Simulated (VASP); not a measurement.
## Ta2H: relaxation of cell and atoms with PBE

The system is Ta2H.

```xyz
3
Lattice="1.7205 -2.3715 0.0000 1.7205 2.3715 0.0000 0.0000 0.0000 4.7586" Properties=species:S:1:pos:R:3 pbc="T T T"
Ta    0.8602    1.1857    1.2590
Ta    0.8602   -1.1857    3.4996
H     0.0000    0.0000    0.0000
```

The cell comes from a database or a generator and needn't be the stable form of this composition.

```yaml
Program: VASP 6.6.1
Task: relaxation of cell and atoms
Functional: PBE
Potentials_or_basis: VASP PAW PBE potentials, release 64 (Ta_pv, H)
Cutoff: 600 eV
k_mesh: 16 × 16 × 10
Occupations: gaussian, width 0.1 eV
Spin: no spin polarisation
Further_INCAR_settings: ALGO = Fast; EDIFF = 1e-07; IBRION = 2; EDIFFG = -0.005; NSW = 90; ISIF = 3
```

- Relaxed volume: 13.07 Å³/atom
- Relaxed cell: a = 2.937 Å, b = 2.937 Å, c = 4.801 Å, α = 90.00°, β = 90.00°, γ = 108.67°
- Space group after relaxing (to 0.05 Å): C222 (No. 21)
- Energy gained by relaxing: 1.6 meV/atom
- Ionic steps: 7
- Pressure after relaxing: 0.0 GPa
- Band gap on the k mesh: none (metal or under the smearing width)

Step by step:
```tsv
step	energy change (eV)	largest force (eV/Å)	pressure (GPa)	volume (Å³)
1	0.0000	0.0064	2.32	38.83
2	0.0023	0.0258	-3.31	39.89
3	-0.0039	0.0081	-0.23	39.30
4	-0.0046	0.0057	-0.11	39.26
5	-0.0048	0.0167	0.00	39.22
6	-0.0048	0.0171	0.00	39.22
7	-0.0049	0.0008	-0.01	39.22
```

Final structure:
```
Ta H
1.0
     1.71218   -2.38571    0.00000
     1.71218    2.38571    0.00000
     0.00000    0.00000    4.80097
Ta H
2 1
Direct
  0.00000 0.50000 0.26449
  0.50000 0.00000 0.73551
  0.00000 0.00000 0.00000
```

Levels at points of the mesh, in eV from the Fermi level:
| k point | band 8 | band 9 | band 10 | band 11 | band 12 | band 13 | band 14 | band 15 |
| --- | --- | --- | --- | --- | --- | --- | --- | --- |
| (0.00, 0.00, 0.00) | -4.39 | -3.03 | -0.66 | 0.29 | 0.30 | 0.76 | 3.08 | 3.44 |
| (0.50, 0.00, 0.00) | -3.22 | -2.61 | -1.71 | -0.81 | -0.78 | 2.76 | 2.93 | 4.01 |
| (0.50, 0.50, 0.00) | -4.38 | -3.72 | -2.23 | -0.16 | 3.30 | 3.75 | 5.84 | 5.87 |
| (0.00, 0.00, 0.50) | -5.82 | -2.15 | -1.10 | -0.72 | 0.35 | 2.29 | 2.92 | 2.98 |
| (0.50, 0.00, 0.50) | -4.34 | -1.74 | -1.62 | -0.53 | 0.87 | 3.03 | 3.12 | 4.17 |
| (0.50, 0.50, 0.50) | -2.97 | -2.93 | -2.03 | 0.32 | 0.36 | 0.75 | 1.54 | 5.89 |

Wall time 8.9 min on 1 thread of Intel(R) Xeon(R) Platinum 8488C (Sapphire Rapids) (shared host), peak memory 0.42 GiB.

Spin-orbit coupling is left out, which matters for the levels of Ta.
